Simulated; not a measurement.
# IrO2 (P4_2/mnm): equation of state with a fit in Python

Where is the equilibrium volume of IrO2 (P4_2/mnm), and how stiff is it? The task is an equation of state with a fit, for IrO2 (P4_2/mnm).

A COD entry behind a cell of this session may itself be a prediction, so a difference from it is no test against experiment.

Program: an electronic-structure code, driven from Python. Level of theory: DFT PBE, plane waves, PAW. These are calculated values, not measurements.

### 1 Starting point

It takes space group P4_2/mnm (No. 136, tetragonal). Conventional cell: a = 4.505 Å, b = 4.505 Å, c = 3.159 Å, α = 90.00°, β = 90.00°, γ = 90.00°. Ir (site symmetry mmm) has 6 O at 1.96 to 2.00 Å as nearest neighbours. Around O (site symmetry m2m) lie 3 Ir at 1.96 to 2.00 Å.

The script holds or builds the structure itself.

### 2 The code

File run_eos.py:

```python
# -*- coding: utf-8 -*-
"""Bulk modulus of IrO2 from an E(V) curve."""

import warnings

import dft
import numpy as np
from scipy.optimize import curve_fit

VECTORS = np.array([
    [4.5051, 0.0, 0.0],
    [0.0, 4.5051, 0.0],
    [0.0, 0.0, 3.1586],
])
SITES = [
    ("Ir", (0.0, 0.0, 0.0)),
    ("Ir", (0.5, 0.5, 0.5)),
    ("O", (0.3077, 0.3077, 0.0)),
    ("O", (0.1923, 0.8077, 0.5)),
    ("O", (0.6923, 0.6923, 0.0)),
    ("O", (0.8077, 0.1923, 0.5)),
]


def build(cell):
    crystal = dft.Crystal(lattice=dft.Lattice.of(cell))
    for symbol, position in SITES:
        crystal = crystal.atom(symbol, position)
    return crystal

def vinet(v, e0, v0, b0, b1):
    eta = (v / v0) ** (1 / 3)
    return e0 + 2 * b0 * v0 / (b1 - 1) ** 2 * (2 - (5 + 3 * b1 * (eta - 1) - 3 * eta) * np.exp(-1.5 * (b1 - 1) * (eta - 1)))


def main():
    warnings.simplefilter("ignore", dft.DeckWarning)

    # uniform scaling of the cell
    volumes, energies, pressures = [], [], []
    for scale in np.linspace(0.95, 1.07, 5):
        cell = VECTORS * scale ** (1 / 3)
        job = (
            build(cell).calculation()
            .functional("pbe")
            .basis(420)
            .occupations("Fermi-Dirac")
            .scf(tolerance=1e-08)
            .kpoints(5, 5, 7)
            .stress()
        )
        report = job.run(threads=1).report
        volumes.append(abs(np.linalg.det(cell)) / len(SITES))
        energies.append(report["free_energy_ev"] / len(SITES))
        pressures.append(np.trace(report["stress_gpa"]) / 3)
        print(f"V = {volumes[-1]:8.4f} A^3/atom  F = {energies[-1]:.5f} eV/atom  P = {pressures[-1]:8.3f} GPa")

    guess = (min(energies), volumes[int(np.argmin(energies))], 0.5, 4.5)
    (e0, v0, b0, b1), _ = curve_fit(vinet, np.array(volumes), np.array(energies), p0=guess, maxfev=20000)
    print(f"Vinet fit: V0 = {v0:.4f} A^3/atom, B0 = {160.21766 * b0:.1f} GPa, B1 = {b1:.2f}")
    print("largest residual", round(1000 * float(np.abs(vinet(np.array(volumes), e0, v0, b0, b1) - energies).max()), 3), "meV/atom")


if __name__ == "__main__":
    main()
```

### 3 The input behind the calls

The engine receives this input (first run):

```yaml
crystal:
  lattice:
    - [4.4287276188317195, 0.0, 0.0]
    - [0.0, 4.4287276188317195, 0.0]
    - [0.0, 0.0, 3.1050540624718366]
  atoms:
    - { symbol: Ir, position: [0.0, 0.0, 0.0] }
    - { symbol: Ir, position: [0.5, 0.5, 0.5] }
    - { symbol: O, position: [0.3077, 0.3077, 0.0] }
    - { symbol: O, position: [0.1923, 0.8077, 0.5] }
    - { symbol: O, position: [0.6923, 0.6923, 0.0] }
    - { symbol: O, position: [0.8077, 0.1923, 0.5] }
basis:
  ecutwfc: 420.0
kpoints:
  mp_grid:
    grid: [5, 5, 7]
hamiltonian:
  xc: pbe
scf:
  convergence:
    dr2_threshold: 1.0e-08
  occupations:
    method: fermi_dirac
output:
  stress: true
```

### 4 Launch

On the command line:

```console
$ python run_eos.py
```

What it wrote:

```text
V =  10.1502 A^3/atom  F = -4355.83499 eV/atom  P =   22.543 GPa
V =  10.4708 A^3/atom  F = -4355.86880 eV/atom  P =   11.549 GPa
V =  10.7913 A^3/atom  F = -4355.88234 eV/atom  P =    2.287 GPa
V =  11.1118 A^3/atom  F = -4355.87892 eV/atom  P =   -5.511 GPa
V =  11.4324 A^3/atom  F = -4355.86114 eV/atom  P =  -12.068 GPa
Vinet fit: V0 = 10.8796 A^3/atom, B0 = 274.7 GPa, B1 = 4.89
largest residual 0.017 meV/atom
```

It took 13 s on 1 thread of Arm Neoverse V2, shared host; peak memory 0.45 GiB.

### 5 What changed from run to run

The engine's inputs for some of the other runs:

Run 3, against run 1:

```diff
@@ -3,3 +3,3 @@
-    - [4.4287276188317195, 0.0, 0.0]
-    - [0.0, 4.4287276188317195, 0.0]
-    - [0.0, 0.0, 3.1050540624718366]
+    - [4.520067219585465, 0.0, 0.0]
+    - [0.0, 4.520067219585465, 0.0]
+    - [0.0, 0.0, 3.1690937647960427]
```

Run 4, against run 1:

```diff
@@ -3,3 +3,3 @@
-    - [4.4287276188317195, 0.0, 0.0]
-    - [0.0, 4.4287276188317195, 0.0]
-    - [0.0, 0.0, 3.1050540624718366]
+    - [4.56438443015028, 0.0, 0.0]
+    - [0.0, 4.56438443015028, 0.0]
+    - [0.0, 0.0, 3.2001652929064117]
```

Run 5, against run 1:

```diff
@@ -3,3 +3,3 @@
-    - [4.4287276188317195, 0.0, 0.0]
-    - [0.0, 4.4287276188317195, 0.0]
-    - [0.0, 0.0, 3.1050540624718366]
+    - [4.607857374484547, 0.0, 0.0]
+    - [0.0, 4.607857374484547, 0.0]
+    - [0.0, 0.0, 3.2306448920216844]
```

### 6 What each run gave

The 5 runs, in the order started:

| run | volume (Å³/atom) | energy from run 3 (meV/atom) | pressure (GPa) | SCF cycles | CPU time (s) |
| --- | --- | --- | --- | --- | --- |
| 1 | 10.150 | 47.36 | 22.54 | 7 | 2.5 |
| 2 | 10.471 | 13.54 | 11.55 | 7 | 2.4 |
| 3 | 10.791 | 0.00 | 2.29 | 7 | 2.5 |
| 4 | 11.112 | 3.43 | -5.51 | 7 | 2.6 |
| 5 | 11.432 | 21.20 | -12.07 | 7 | 2.5 |

Energies are free energies F = E - TS of the smeared occupations. 

### 7 Outcome

```
                      quantity           value
                 runs compared               5
               range of energy  47.36 meV/atom
lowest point, volume (Å³/atom)          10.791
      equilibrium volume (fit)   10.88 Å³/atom
            bulk modulus (fit)         275 GPa
```

A third-order Birch-Murnaghan fit through the 5 points (the script's own form differs a little) has its minimum at 10.88 Å³ an atom, 1.8 % above the typed cell, with a bulk modulus of 275 GPa and dB/dP = 4.9. From that minimum the energy rises by 48.0 meV an atom on the compressed side and 21.8 meV on the expanded side. What to keep in mind:
- Spin is left out of this run.
- Shape and fractional positions are held along the curve, so the bulk modulus is an upper value where they are free to relax.
- The mesh is modest for a metal, so energies can be off by several to tens of meV an atom and pressures by half a GPa or more; differences at equal mesh fare better.
- The program warned that this SCF threshold is loose for forces or stresses.
- Pressure is positive in compression.
- Spin-orbit coupling, which matters for elements this heavy, is left out.
- The script silences the warnings on its input, which a real study should read.
